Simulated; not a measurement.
# LDA, PBE, PBEsol and r²SCAN on Ti

```yaml
crystal:
  lattice:
    - [2.95000, 0.00000, 0.00000]
    - [-1.47500, 2.55477, 0.00000]
    - [0.00000, 0.00000, 4.68600]
  atoms:
    - { symbol: Ti, position: [0.33333, 0.66667, 0.25000] }
    - { symbol: Ti, position: [0.66667, 0.33333, 0.75000] }
```

Atom numbers follow the list: Ti1, Ti2.

The cell is COD entry 9008517, as deposited and not checked against the literature; nothing was relaxed.

One fixed cell is solved with several functionals by all-electron LAPW, scalar-relativistically. A positive pressure means that the functional wants a larger cell.

The runs use a Γ-centred 13×13×7 k mesh, Fermi–Dirac smearing of 0.08 eV, basis error target 0.5 meV/atom, no spin polarisation.

Problem. Order the settings by the pressure that they give at this fixed cell, lowest first.
A. PBE
B. PBEsol
C. r²SCAN
D. LDA

Solution. D (-9.84 GPa), B (-5.81 GPa), C (-2.20 GPa), A (-1.58 GPa).

```
setting  P (GPa)  lowest level at Γ above −25 eV, from the valence-band top or, without a gap, the Fermi level (eV)
    PBE    -1.58                                                                                              -6.14
    LDA    -9.84                                                                                              -6.07
 PBEsol    -5.81                                                                                              -6.14
 r²SCAN    -2.20                                                                                              -6.60
```

Run times: 4 timed runs behind this (inputs of 2 atoms) took 7.5 to 16 s of wall time each, on one thread of Intel Xeon 6975P-C (Granite Rapids), where recorded. Some hosts were shared, and the program was a development build.
